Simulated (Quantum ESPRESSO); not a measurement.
# TiP (F-43m) in Quantum ESPRESSO: further runs, part 2 of 2

Quantum ESPRESSO 7.5. Earlier steps stand in the parts before.

## 3. Phonons, vdW-DF-cx

File pw.in:

```
&CONTROL
  calculation = 'scf'
  prefix = 'pwscf'
  outdir = './tmp'
  pseudo_dir = './pseudo'
  tprnfor = .true.
  tstress = .true.
  disk_io = 'low'
/
&SYSTEM
  ibrav = 0
  nat = 2
  ntyp = 2
  ecutwfc = 45
  ecutrho = 360
  nbnd = 15
  input_dft = 'vdw-df-cx'
  occupations = 'smearing'
  smearing = 'mv'
  degauss = 0.01469973
/
&ELECTRONS
  conv_thr = 4d-10
  electron_maxstep = 120
  mixing_beta = 0.5
/
ATOMIC_SPECIES
Ti    47.8670 ti_pbe_v1.4.uspp.F.UPF
P     30.9738 p_pbe_v1.5.uspp.F.UPF
CELL_PARAMETERS angstrom
   0.0000000000    2.7753000000    2.7753000000
   2.7753000000    0.0000000000    2.7753000000
   2.7753000000    2.7753000000    0.0000000000
ATOMIC_POSITIONS angstrom
Ti     2.7753000000    2.7753000000    2.7753000000
P      1.3876500000    1.3876500000    1.3876500000
K_POINTS automatic
7 7 7 0 0 0
```

File relax.in:

```
&CONTROL
  calculation = 'vc-relax'
  prefix = 'pwscf'
  outdir = './tmp'
  pseudo_dir = './pseudo'
  tprnfor = .true.
  tstress = .true.
  disk_io = 'low'
  nstep = 40
  forc_conv_thr = 0.0001
  etot_conv_thr = 1d-06
/
&SYSTEM
  ibrav = 0
  nat = 2
  ntyp = 2
  ecutwfc = 45
  ecutrho = 360
  nbnd = 15
  input_dft = 'vdw-df-cx'
  occupations = 'smearing'
  smearing = 'mv'
  degauss = 0.01469973
/
&ELECTRONS
  conv_thr = 4d-10
  electron_maxstep = 120
  mixing_beta = 0.5
/
&IONS
  ion_dynamics = 'bfgs'
/
&CELL
  cell_dynamics = 'bfgs'
  press = 0
  press_conv_thr = 0.2
/
ATOMIC_SPECIES
Ti    47.8670 ti_pbe_v1.4.uspp.F.UPF
P     30.9738 p_pbe_v1.5.uspp.F.UPF
CELL_PARAMETERS angstrom
   0.0000000000    2.7753000000    2.7753000000
   2.7753000000    0.0000000000    2.7753000000
   2.7753000000    2.7753000000    0.0000000000
ATOMIC_POSITIONS angstrom
Ti     2.7753000000    2.7753000000    2.7753000000
P      1.3876500000    1.3876500000    1.3876500000
K_POINTS automatic
7 7 7 0 0 0
```

File scf2.in:

```
&CONTROL
  calculation = 'scf'
  prefix = 'pwscf'
  outdir = './tmp'
  pseudo_dir = './pseudo'
  tprnfor = .true.
  tstress = .true.
  disk_io = 'low'
/
&SYSTEM
  ibrav = 0
  nat = 2
  ntyp = 2
  ecutwfc = 45
  ecutrho = 360
  nbnd = 15
  input_dft = 'vdw-df-cx'
  occupations = 'smearing'
  smearing = 'mv'
  degauss = 0.01469973
/
&ELECTRONS
  conv_thr = 1d-13
  electron_maxstep = 120
  mixing_beta = 0.5
  startingpot = 'file'
  startingwfc = 'file'
/
ATOMIC_SPECIES
Ti    47.8670 ti_pbe_v1.4.uspp.F.UPF
P     30.9738 p_pbe_v1.5.uspp.F.UPF
CELL_PARAMETERS angstrom
   0.0000000000    2.7524869822    2.7524869822
   2.7524869822    0.0000000000    2.7524869822
   2.7524869822    2.7524869822    0.0000000000
ATOMIC_POSITIONS angstrom
Ti     2.7524869822    2.7524869822    2.7524869822
P      1.3762434911    1.3762434911    1.3762434911
K_POINTS automatic
7 7 7 0 0 0
```

File ph.in:

```
phonons of TiP
&INPUTPH
  prefix = 'pwscf'
  outdir = './tmp'
  tr2_ph = 1d-18
  fildyn = 'dyn'
  niter_ph = 90
  alpha_mix(1) = 0.4
/
0.0000000000 0.0000000000 0.0000000000
```

File dynmat.in:

```
&INPUT
  fildyn = 'dyn'
  asr = 'crystal'
  filout = 'dynmat.disp'
  fileig = 'dynmat.eig'
/
```

Potentials or basis: GBRV 1.5 PBE.

Started as:

```bash
OMP_NUM_THREADS=1 pw.x -in pw.in > pw.out
OMP_NUM_THREADS=1 pw.x -in relax.in > relax.out
OMP_NUM_THREADS=1 pw.x -in scf2.in > scf2.out
OMP_NUM_THREADS=1 ph.x -in ph.in > ph.out
OMP_NUM_THREADS=1 dynmat.x -in dynmat.in > dynmat.out
```

pw.out:

```text
This program is part of the open-source Quantum ESPRESSO suite
     for quantum simulation of materials; please cite
         "P. Giannozzi et al., J. Phys.:Condens. Matter 21 395502 (2009);
         "P. Giannozzi et al., J. Phys.:Condens. Matter 29 465901 (2017);
         "P. Giannozzi et al., J. Chem. Phys. 152 154105 (2020);
     in publications or presentations arising from this work. More details at

     IMPORTANT: XC functional enforced from input :
     Exchange-correlation= VDW-DF-CX
                           (   1   4  27   0   1   0   0)
     Any further DFT definition will be discarded
     Please, verify this is what you really want

     Message from routine setup:
     using ibrav=0 with symmetry is DISCOURAGED, use correct ibrav instead

     G-vector sticks info
     --------------------
     sticks:   dense  smooth     PW     G-vecs:    dense   smooth      PW
     Sum        1369     673    211                33319    11791    1989

     Using Slab Decomposition

     bravais-lattice index     =            0
     lattice parameter (alat)  =       7.4169  a.u.
     unit-cell volume          =     288.5070 (a.u.)^3
     number of atoms/cell      =            2
     number of atomic types    =            2
     number of electrons       =        17.00
     number of Kohn-Sham states=           15
     kinetic-energy cutoff     =      45.0000  Ry
     charge density cutoff     =     360.0000  Ry
     scf convergence threshold =      4.0E-10
     mixing beta               =       0.5000
     number of iterations used =            8  plain     mixing
     Exchange-correlation= VDW-DF-CX
                           (   1   4  27   0   1   0   0)

     celldm(1)=   7.416924  celldm(2)=   0.000000  celldm(3)=   0.000000
     celldm(4)=   0.000000  celldm(5)=   0.000000  celldm(6)=   0.000000

     crystal axes: (cart. coord. in units of alat)
               a(1) = (   0.000000   0.707107   0.707107 )
               a(2) = (   0.707107   0.000000   0.707107 )
               a(3) = (   0.707107   0.707107   0.000000 )

     reciprocal axes: (cart. coord. in units 2 pi/alat)
               b(1) = ( -0.707107  0.707107  0.707107 )
               b(2) = (  0.707107 -0.707107  0.707107 )
               b(3) = (  0.707107  0.707107 -0.707107 )

     PseudoPot. # 1 for Ti read from file:
     ti_pbe_v1.4.uspp.F.UPF
     Pseudo is Ultrasoft + core correction, Zval = 12.0
     Generated by new atomic code, or converted to UPF format
     Using radial grid of  851 points,  6 beta functions with:
                l(1) =   0
                l(2) =   0
                l(3) =   1
                l(4) =   1
                l(5) =   2
                l(6) =   2
     Q(r) pseudized with  6 coefficients,  rinner =    1.000   1.000   1.000
                                                       1.000   1.000

     PseudoPot. # 2 for P  read from file:
     p_pbe_v1.5.uspp.F.UPF
     Pseudo is Ultrasoft + core correction, Zval =  5.0
     Generated by new atomic code, or converted to UPF format
     Using radial grid of  903 points,  6 beta functions with:
                l(1) =   0
                l(2) =   0
                l(3) =   1
                l(4) =   1
                l(5) =   2
                l(6) =   2
     Q(r) pseudized with  8 coefficients,  rinner =    1.300   1.300   1.300
                                                       1.300   1.300

     atomic species   valence    mass     pseudopotential
     Ti               12.00    47.86700     Ti( 1.00)
     P                 5.00    30.97380     P ( 1.00)

     24 Sym. Ops. (no inversion) found

   Cartesian axes

     site n.     atom                  positions (alat units)
         1        Ti     tau(   1) = (   0.7071068   0.7071068   0.7071068  )
         2        P      tau(   2) = (   0.3535534   0.3535534   0.3535534  )

     number of k points=    20  Marzari-Vanderbilt smearing, width (Ry)=  0.0147
                       cart. coord. in units 2pi/alat
        k(    1) = (   0.0000000   0.0000000   0.0000000), wk =   0.0058309
        k(    2) = (   0.1010153   0.1010153  -0.1010153), wk =   0.0466472
        k(    3) = (   0.2020305   0.2020305  -0.2020305), wk =   0.0466472
        k(    4) = (   0.3030458   0.3030458  -0.3030458), wk =   0.0466472
        k(    5) = (   0.2020305  -0.0000000   0.0000000), wk =   0.0349854
        k(    6) = (   0.3030458   0.1010153  -0.1010153), wk =   0.1399417
[... 12 lines left out ...]
        k(   19) = (  -0.1010153  -0.5050763   0.7071068), wk =   0.1399417
        k(   20) = (   0.0000000  -0.4040610   0.6060915), wk =   0.1399417

     Dense  grid:    33319 G-vectors     FFT dimensions: (  45,  45,  45)

     Smooth grid:    11791 G-vectors     FFT dimensions: (  32,  32,  32)

     Check: negative core charge=   -0.000008

     Initial potential from superposition of free atoms

     starting charge      15.9998, renormalised to      17.0000

     negative rho (up, down):  1.899E-03 0.000E+00

     %%%%%%%%%%%%%%%%%%%%%%%%%%%%%%%%%%%%%%%%%%%%%%%%%%%%%%%%%%%%%%%%%%%%%%%%
     %                                                                      %
     % You are using vdW-DF, which was implemented by the Thonhauser group. %
     % Please cite the following two papers that made this development      %
     % possible and the two reviews that describe the various versions:     %
     %                                                                      %
     %   T. Thonhauser et al., PRL 115, 136402 (2015).                      %
     %   T. Thonhauser et al., PRB 76, 125112 (2007).                       %
     %   K. Berland et al., Rep. Prog. Phys. 78, 066501 (2015).             %
     %   D.C. Langreth et al., J. Phys.: Condens. Matter 21, 084203 (2009). %
     %                                                                      %
     % If you are calculating stress with vdW-DF, please also cite:         %
     %                                                                      %
     %   R. Sabatini et al., J. Phys.: Condens. Matter 24, 424209 (2012).   %
     %                                                                      %
     %%%%%%%%%%%%%%%%%%%%%%%%%%%%%%%%%%%%%%%%%%%%%%%%%%%%%%%%%%%%%%%%%%%%%%%%

     %%%%%%%%%%%%%%%%%%%%%%%%%%%%%%%%%%%%%%%%%%%%%%%%%%%%%%%%%%%%%%%%%%%%%%%%
     %                                                                      %
     %  vdW-DF NEWS:                                                        %
     %                                                                      %
     %  * vdW-DF3 is now available. DOI: 10.1021/acs.jctc.0c00471           %
     %    use with input_dft = 'vdW-DF3-opt1' or 'vdW-DF3-opt2'             %
     %                                                                      %
     %  * Unscreened and range-separated hybrid vdW-DF-cx functionals       %
     %    DOI: 10.1063/1.4986522 and 10.1088/1361-648X/ac2ad2               %
     %    use with input_dft = 'vdW-DF-cx0'    and 'vdW-DF-ahcx'            %
     %  * Unscreened and range-separated hybrid vdW-DF2-b86r functionals    %
     %    DOI: 10.1063/1.4986522 and DOI: 10.1103/PhysRevX.12.041003        %
     %    use with input_dft = 'vdW-DF2-br0' and 'vdW-DF2-ahbr'             %
     %                                                                      %
     %%%%%%%%%%%%%%%%%%%%%%%%%%%%%%%%%%%%%%%%%%%%%%%%%%%%%%%%%%%%%%%%%%%%%%%%

     Starting wfcs are   14 randomized atomic wfcs +    1 random wfcs

     Self-consistent Calculation

     iteration #  1     ecut=    45.00 Ry     beta= 0.50
     Davidson diagonalization with overlap
     ethr =  1.00E-02,  avg # of iterations =  4.5

     negative rho (up, down):  2.199E-03 0.000E+00
[... 76 lines left out ...]
     iteration # 10     ecut=    45.00 Ry     beta= 0.50
     Davidson diagonalization with overlap
     ethr =  4.06E-11,  avg # of iterations =  3.0

     negative rho (up, down):  9.751E-04 0.000E+00

     End of self-consistent calculation

          k = 0.0000 0.0000 0.0000 (  1459 PWs)   bands (ev):

   -49.4305 -25.7095 -25.7095 -25.7095  -3.1602   5.2221   5.2221   5.2221
     8.3921   8.3921  11.4762  12.7273  12.7273  12.7273  15.3766

          k = 0.1010 0.1010-0.1010 (  1444 PWs)   bands (ev):
[... 71 lines left out ...]
   -49.4270 -25.7468 -25.7269 -25.7231  -1.6748   3.7535   5.7096   5.9814
     7.2637   8.7068   8.8165   9.7032   9.7658  13.9361  15.1232

          k = 0.4041 0.2020 0.0000 (  1472 PWs)   bands (ev):

   -49.4281 -25.7371 -25.7220 -25.7165  -2.1921   4.1287   5.2977   5.6421
     7.8616   8.7230   9.4723  10.3021  11.3746  14.2745  15.2111

          k =-0.2020-0.4041 0.6061 (  1483 PWs)   bands (ev):
[... 11 lines left out ...]
   -49.4271 -25.7413 -25.7320 -25.7224  -1.7020   4.3120   4.8781   5.8885
     7.3679   8.3379   8.9988   9.7077  10.4596  14.6249  16.1141

     the Fermi energy is     7.9258 ev

!    total energy              =    -134.78019397 Ry
     estimated scf accuracy    <          2.8E-11 Ry
     smearing contrib. (-TS)   =      -0.00079176 Ry
     internal energy E=F+TS    =    -134.77940221 Ry

     The total energy is F=E-TS. E is the sum of the following terms:
     one-electron contribution =     -63.70207765 Ry
     hartree contribution      =      35.82630965 Ry
     xc contribution           =     -23.85810517 Ry
     ewald contribution        =     -83.04552904 Ry

     convergence has been achieved in  10 iterations

     negative rho (up, down):  9.751E-04 0.000E+00

     Forces acting on atoms (cartesian axes, Ry/au):

     atom    1 type  1   force =     0.00000000   -0.00000000    0.00000000
     atom    2 type  2   force =     0.00000000    0.00000000    0.00000000

     Total force =     0.000000     Total SCF correction =     0.000000

     Computing stress (Cartesian axis) and pressure

     negative rho (up, down):  9.751E-04 0.000E+00
          total   stress  (Ry/bohr**3)                   (kbar)     P=      -21.81
  -0.00014824   0.00000000  -0.00000000          -21.81        0.00       -0.00
   0.00000000  -0.00014824   0.00000000            0.00      -21.81        0.00
  -0.00000000   0.00000000  -0.00014824           -0.00        0.00      -21.81

=------------------------------------------------------------------------------=
   JOB DONE.
=------------------------------------------------------------------------------=
```

Run time: 6.9 min. Hardware: 1 thread of Arm Neoverse V2, shared host; peak memory 0.23 GiB.

What came out:

```yaml
Free_energy: -1833.7851 eV
Relaxed_volume: 20.85 Å³/atom
Relaxed_cell: a = 3.893 Å, b = 3.893 Å, c = 3.893 Å, α = 60.00°, β = 60.00°, γ = 60.00°
Space_group_after_relaxing_to_0.05_Å: F-43m (No. 216)
Pressure_after_relaxing: 0.0 GPa
Band_gap_on_the_k_mesh: none (metal or under the smearing width)
Highest_phonon_frequency_at_Γ: 380 cm⁻¹
```

Step by step:
```csv
step,energy change (eV),largest force (eV/Å),pressure (GPa),volume (Å³)
1,0.0000,0.0000,-2.18,42.75
2,-0.0050,0.0000,-1.23,42.28
3,-0.0073,0.0000,0.04,41.69
4,-0.0073,0.0000,0.00,41.71
```

Final structure:
```cif
data_structure
_symmetry_space_group_name_H-M 'P 1'
_symmetry_Int_Tables_number 1
_cell_length_a 3.8926
_cell_length_b 3.8926
_cell_length_c 3.8926
_cell_angle_alpha 60.000
_cell_angle_beta 60.000
_cell_angle_gamma 60.000
_cell_volume 41.71
loop_
_atom_site_label
_atom_site_type_symbol
_atom_site_fract_x
_atom_site_fract_y
_atom_site_fract_z
_atom_site_occupancy
Ti1 Ti 0.50000 0.50000 0.50000 1
P1 P 0.25000 0.25000 0.25000 1
```

Phonon frequencies in cm⁻¹ (negative: imaginary):
```tsv
q point	frequencies
(0.000, 0.000, 0.000)	2 2 2 380 380 380
```

Optical modes at Γ, degenerate ones joined:
| cm⁻¹ | components | symmetry | active in |
| --- | --- | --- | --- |
| 380 | 3 | T2 | IR and Raman |

Caveat: the mesh is thin for the phonons of a metal; the potentials were made for another functional, which shifts forces and pressure.
